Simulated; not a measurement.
# BeH4NF3: a single-point run

Aim: the field gradients at the nuclei of BeH4NF3, from a sound single-point run.

Computed with an electronic-structure code (DFT, PBE, plane-wave PAW, default files, scalar-relativistic, unless a step's input says otherwise).

## 1. The starting structure

The structure is orthorhombic, space group P2_12_12_1 (No. 19). Conventional cell: a = 4.371 Å, b = 6.018 Å, c = 13.958 Å, α = 90.00°, β = 90.00°, γ = 90.00°. Be (site symmetry 1) has 3 F at 1.47 to 1.49 Å as nearest neighbours. Around H (site symmetry 1) lie 1 N at 1.03 Å. H (site symmetry 1) is surrounded by 1 N at 1.04 Å. H (site symmetry 1) is surrounded by 1 N at 1.05 Å. N (site symmetry 1) has 4 H at 1.03 to 1.05 Å as nearest neighbours. F (site symmetry 1) is surrounded by 1 Be at 1.48 Å. Around F (site symmetry 1) lie 1 Be at 1.47 Å. Only part of the 9 independent sites is listed.

Coordinates:

```xyz
36
Lattice="4.3714 0.0000 0.0000 0.0000 6.0178 0.0000 0.0000 0.0000 13.9582" Properties=species:S:1:pos:R:3 pbc="T T T"
Be    2.5859    3.1811    8.6313
Be    3.9712    2.8367    1.6522
Be    1.7855    0.1722   12.3060
Be    0.4002    5.8456    5.3269
H     0.0222    0.3405    9.9994
H     2.1635    5.6773    3.0203
H     4.3492    3.3494   10.9379
H     2.2079    2.6684    3.9588
H     0.9200    5.7266    8.7188
H     1.2657    0.2912    1.7397
H     3.4514    2.7177   12.2185
H     3.1057    3.3001    5.2394
H     3.5857    5.7034    8.6957
H     2.9713    0.3144    1.7166
H     0.7856    2.6945   12.2416
H     1.4000    3.3233    5.2625
H     0.0326    1.1878    8.5433
H     2.1531    4.8300    1.5642
H     4.3387    4.1967   12.3940
H     2.2183    1.8211    5.4149
N     0.0548    0.2276    8.9788
N     2.1309    5.7902    1.9997
N     4.3166    3.2365   11.9585
N     2.2404    2.7813    4.9794
F     3.7913    2.6994    7.9124
F     2.7658    3.3184    0.9333
F     0.5801    5.7083   13.0249
F     1.6056    0.3095    6.0458
F     1.8899    2.2885    9.5660
F     0.2957    3.7293    2.5869
F     2.4814    5.2974   11.3713
F     4.0756    0.7204    4.3922
F     2.2438    4.6266    8.4915
F     4.3133    1.3912    1.5124
F     2.1276    1.6177   12.4458
F     0.0581    4.4001    5.4667
```

## 2. Input and run

The input, input.yaml:

```yaml
crystal:
  lattice:
    - [4.371377, 0.0, 0.0]
    - [0.0, 6.017803, 0.0]
    - [0.0, 0.0, 13.95821]
  atoms:
    - { symbol: Be, position: [0.591546, 0.528611, 0.618368] }
    - { symbol: Be, position: [0.908454, 0.471389, 0.118368] }
    - { symbol: Be, position: [0.408454, 0.028611, 0.881632] }
    - { symbol: Be, position: [0.091546, 0.971389, 0.381632] }
    - { symbol: H, position: [0.005073, 0.05659, 0.716383] }
    - { symbol: H, position: [0.494927, 0.94341, 0.216383] }
    - { symbol: H, position: [0.994927, 0.55659, 0.783617] }
    - { symbol: H, position: [0.505073, 0.44341, 0.283617] }
    - { symbol: H, position: [0.210465, 0.95161, 0.624634] }
    - { symbol: H, position: [0.289535, 0.04839, 0.124634] }
    - { symbol: H, position: [0.789535, 0.45161, 0.875366] }
    - { symbol: H, position: [0.710465, 0.54839, 0.375366] }
    - { symbol: H, position: [0.820276, 0.94776, 0.622983] }
    - { symbol: H, position: [0.679724, 0.05224, 0.122983] }
    - { symbol: H, position: [0.179724, 0.44776, 0.877017] }
    - { symbol: H, position: [0.320276, 0.55224, 0.377017] }
    - { symbol: H, position: [0.007466, 0.19738, 0.612064] }
    - { symbol: H, position: [0.492534, 0.80262, 0.112064] }
    - { symbol: H, position: [0.992534, 0.69738, 0.887936] }
    - { symbol: H, position: [0.507466, 0.30262, 0.387936] }
    - { symbol: "N", position: [0.012526, 0.037815, 0.643261] }
    - { symbol: "N", position: [0.487474, 0.962185, 0.143261] }
    - { symbol: "N", position: [0.987474, 0.537815, 0.856739] }
    - { symbol: "N", position: [0.512526, 0.462185, 0.356739] }
    - { symbol: F, position: [0.8673, 0.448567, 0.566865] }
    - { symbol: F, position: [0.6327, 0.551433, 0.066865] }
    - { symbol: F, position: [0.1327, 0.948567, 0.933135] }
    - { symbol: F, position: [0.3673, 0.051433, 0.433135] }
    - { symbol: F, position: [0.432344, 0.380294, 0.685334] }
    - { symbol: F, position: [0.067656, 0.619706, 0.185334] }
    - { symbol: F, position: [0.567656, 0.880294, 0.814666] }
    - { symbol: F, position: [0.932344, 0.119706, 0.314666] }
    - { symbol: F, position: [0.513285, 0.768812, 0.608351] }
    - { symbol: F, position: [0.986715, 0.231188, 0.108351] }
    - { symbol: F, position: [0.486715, 0.268812, 0.891649] }
    - { symbol: F, position: [0.013285, 0.731188, 0.391649] }
kpoints:
  mp_grid: { grid: [1, 1, 1] }
scf:
  occupations: { method: fermi_dirac, width: 0.02 }
  max_iter: 60
hamiltonian:
  xc: pbe
  pseudopotentials: { kind: paw }
output:
  forces: true
  stress: true
  populations: true
  efg:
    quadrupole_moments_barn: { Be: 0.05288, H: 0.00285783, "N": 0.02044 }
    contact_densities: true
```

Started as:

```sh
$ dft run input.yaml --threads 1 --pin off --max-ram 2560MiB --backend cpu --events-out ev --progress --plain --runs-dir out
```

**Question.** How will this run end, and is anything wrong with its input?

The program finished normally. Convergence says nothing about whether the input makes sense.

The suspect setting: kpoints.mp_grid.grid is [1, 1, 1]. One k-point can't sample the Brillouin zone of so small a cell.

The test: set kpoints.mp_grid.grid to [6, 4, 2].

Time and hardware: of two timed runs behind this (inputs of 36 atoms), the shorter needed 6.6 s of wall time and the longer 2.1 min, on one thread of Arm Neoverse V1. The hosts were shared with other jobs. The program was a development build.
